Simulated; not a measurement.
Set up this calculation, as the native input.

| Item | Value |
| --- | --- |
| Task | relaxation of cell and atoms |
| Functional | PBEsol |
| Potentials or basis | built-in PAW |
| Cutoff | 420 eV (not typed: the program's choice for these potentials) |
| k mesh | 7 × 7 × 7 |
| Occupations | fermi-dirac, width 0.05 eV |
| Spin | no spin polarisation |
| Target pressure | 30 GPa |
| Target pressure (GPa) | 30 |

The system is Sb.

```xyz
4
Lattice="-4.0300 4.0300 2.0255 4.0300 -4.0300 2.0255 4.0300 4.0300 -2.0255" Properties=species:S:1:pos:R:3 pbc="T T T"
Sb    1.2192    5.2492    0.0000
Sb    2.8108    1.2192    0.0000
Sb    2.8108   -1.2192    2.0255
Sb    1.2192    2.8108    2.0255
```

This isn't the form of Sb at room conditions, which is rhombohedral.

The input as run:

input.yaml

```yaml
crystal:
  lattice:
    - [-4.0300106443, 4.0300106443, 2.0254867038]
    - [4.0300106443, -4.0300106443, 2.0254867038]
    - [4.0300106443, 4.0300106443, -2.0254867038]
  atoms:
    - { symbol: Sb, position: [0.65126306, 0.15126306, 0.80252612] }
    - { symbol: Sb, position: [0.15126306, 0.34873694, 0.5] }
    - { symbol: Sb, position: [0.34873694, 0.84873694, 0.19747388] }
    - { symbol: Sb, position: [0.84873694, 0.65126306, 0.5] }
hamiltonian:
  xc: pbesol
  pseudopotentials: { kind: paw }
kpoints:
  mp_grid: { grid: [7, 7, 7] }
scf:
  occupations: { method: fermi_dirac, width: 0.05 }
output:
  forces: true
  stress: true
  eigenvalues: true
relax:
  f_tol: 0.01
  max_steps: 40
  cell: { stress_tol: 0.05, p_target: 30.0 }
```

Potentials or basis: built-in PAW.

The run is started by

```bash
$ dft run input.yaml --threads 2 --pin off --max-ram 5632MiB --backend cpu --events-out ev --progress --plain --runs-dir out
```

Results of the run:

| Item | Value |
| --- | --- |
| Relaxed volume | 21.95 Å³/atom |
| Relaxed cell | a = 4.850 Å, b = 4.850 Å, c = 4.850 Å, α = 109.26°, β = 109.26°, γ = 109.89° |
| Space group after relaxing (to 0.05 Å) | I4/mcm (No. 140) |
| Energy change on relaxing (the enthalpy is what falls) | +254.4 meV/atom |
| Ionic steps | 26 |
| Pressure after relaxing | 30.0 GPa |
| Band gap on the k mesh | none (metal or under the smearing width) |

Caveat: the volume moved by over 15 %; the plane-wave basis is chosen anew once the cell has moved, so the energies of steps on either side of that aren't comparable; the PAW data sets come from PBE, with cores solved anew for the run's functional, which leaves a small shift of forces and pressure.

It took 110 s on 2 threads of Arm Neoverse V2, on a shared host, peak memory 0.51 GiB.
